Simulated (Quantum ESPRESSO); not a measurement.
DyN:

```xyz
2
Lattice="0.0000 2.4525 2.4525 2.4525 0.0000 2.4525 2.4525 2.4525 0.0000" Properties=species:S:1:pos:R:3 pbc="T T T"
Dy    0.0000    0.0000    0.0000
N     2.4525    2.4525    2.4525
```

* Program: Quantum ESPRESSO 7.5
* Task: single point
* Functional: PBEsol
* Potentials or basis: SSSP 1.3 efficiency PBE
* Cutoff: 816 eV
* Density cutoff: 6531 eV
* k mesh: 9 × 9 × 9
* Occupations: fermi-dirac, width 0.05 eV
* Spin: collinear spin, ferromagnetic start
* Starting moments: [5.0, 0.0] μB

On this cell: pressure -9.7 GPa; largest force zero by symmetry; net moment 5.02 μB per cell; site moments Dy +4.91; N +0.09 μB; band gap on the k mesh none (metal or under the smearing width).

The same run follows on a disturbed copy (atoms moved at random, drawn with an rms of 0.05 Å):

```
Dy N
1.0
     0.00000    2.45250    2.45250
     2.45250    0.00000    2.45250
     2.45250    2.45250    0.00000
Dy N
1 1
Direct
  0.00670 0.98792 0.01786
  0.49428 0.49823 0.49519
```

Q: What changes?

A: The energy (extrapolated to zero smearing) moves by -92.2 meV/atom; pressure -7.0 GPa; largest force 0.196 eV/Å; net moment 5.01 μB per cell; site moments Dy +4.88; N +0.06 μB; band gap on the k mesh none (metal or under the smearing width).

Forces on the atoms (eV/Å):
```
Dy  -0.043 -0.191  0.003
N    0.043  0.191 -0.003
```

Stress tensor (GPa, compression positive):
```
-7.35 -0.35  0.31
-0.35 -6.31 -0.33
 0.31 -0.33 -7.49
```

The energy falls, though the first cell shows no forces: that form is unstable against this distortion, unless noise or another electronic state is at work.

Caveats: the potentials were made for another functional, which shifts forces and pressure; the magnetic or orbital state may not be the lowest; spin-orbit coupling is left out, which moves the levels of the heavy elements; without U or exact exchange the f levels are misplaced, which can close gaps and shift moments and volumes.

Run times: of two timed runs behind this (PBEsol single point; inputs of 2 atoms), the shorter took 3.2 min of wall time and the longer 23 min, on 2 MPI ranks of Arm Neoverse V2 or Intel Xeon Platinum 8175M (Skylake/Cascade Lake). Launch command of the longer: `OMP_NUM_THREADS=1 mpirun -n 2 pw.x -nk 2 -in pw.in > pw.out`. The hosts were shared with other jobs.
